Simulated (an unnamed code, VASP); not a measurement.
Two plane-wave programs on TaN

```xyz
4
Lattice="2.9218 0.0000 0.0000 -1.4609 2.5303 0.0000 0.0000 0.0000 5.9165" Properties=species:S:1:pos:R:3 pbc="T T T"
Ta    0.0000    0.0000    2.9583
Ta    0.0000    0.0000    0.0000
N     0.0000    1.6869    1.4791
N     1.4609    0.8434    4.4374
```

The cell comes from a database or a generator and needn't be the stable form of this composition.

Alike in both runs: task relaxation of cell and atoms; functional PBE; k mesh 10 × 10 × 5; occupations fermi-dirac, width 0.05 eV; no spin polarisation.

```csv
,VASP,unnamed code
version,VASP 6.6.1,unnamed code
potentials or method,"VASP PAW PBE potentials, release 54 (Ta, N)",unnamed-code PAW
plane-wave cutoff (eV),580,420
valence electrons in the cell,20,36
```

|  | VASP | unnamed code | unnamed code less VASP |
| --- | --- | --- | --- |
| gap on the k mesh at the Fermi level, each at its own relaxed structure (eV) | none | none | - |
| relaxed volume (Å³/atom) | 10.87 | 10.90 | +0.031 |
| relaxed cell length with the largest relative difference (Å) | 2.915 | 2.918 | +0.0032 |

A gap of «none» marks a metal or a gap that the smearing closes. The two sets of potentials don't hold the same shells in valence.

Caveats: the plane-wave basis is chosen anew once the cell has moved, so the energies of steps on either side of that aren't comparable (unnamed code); the pressure holds a Pulay correction of +0.4 GPa for the finite cutoff (unnamed code). Spin-orbit coupling is left out, which matters for the levels of Ta.

How long it took:

|  | VASP | unnamed code |
| --- | --- | --- |
| wall time | not given | 6.2 s |
| run on | 1 core | 1 thread |
| processor | Intel Xeon 6975P-C (Granite Rapids) | Intel Xeon at 2.3 GHz |
| launch command | `mpirun -np 1 vasp_std > vasp.out` | `dft run input.yaml --threads 1 --pin off --max-ram 3584MiB --backend cpu --events-out ev --progress --plain --runs-dir out` |

Each run was timed once on a shared host, so it is rough. The unnamed code's time covers its whole relaxation, of 4 steps. The unnamed code was a development build.
